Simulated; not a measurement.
MoW: the effect of functional

Crystal: MoW.

```xyz
2
Lattice="1.5579 -2.2041 0.0000 1.5579 2.2041 0.0000 0.0000 0.0000 4.4260" Properties=species:S:1:pos:R:3 pbc="T T T"
W     1.5579    0.0000    2.2130
Mo    0.0000    0.0000    0.0000
```

The cell comes from a database or a generator and needn't be the stable form of this composition.

The cell isn't the ideal one: volume scaled by 0.96.

Alike in all runs:

- Program: an electronic-structure code
- Task: single point
- Potentials or basis: built-in PAW
- k mesh: 10 × 10 × 6
- Occupations: fermi-dirac, width 0.05 eV
- Spin: no spin polarisation

Q: One run gave: pressure 12.2 GPa. Which functional did it use?
A. r2SCAN
B. PBEsol
C. LDA

A: A.

```tsv
functional	cutoff	pressure (GPa)
LDA	420 eV (not typed: the program's choice for these potentials)	1.0
PBEsol	420 eV (not typed: the program's choice for these potentials)	6.6
r2SCAN	500 eV (not typed: the program's choice for these potentials)	12.2
```

Caveats: the PAW data sets come from PBE, with cores solved anew for the run's functional, which leaves a small shift of forces and pressure.

Wall time of the runs with 2 atoms in the input: PBEsol single point, 3.3 s; LDA single point, 4.5 s; r2SCAN single point, 6.1 s. They ran on one thread of Intel Xeon at 2.3 GHz. This isn't a like-for-like benchmark. The hosts were shared with other jobs. The program was a development build.
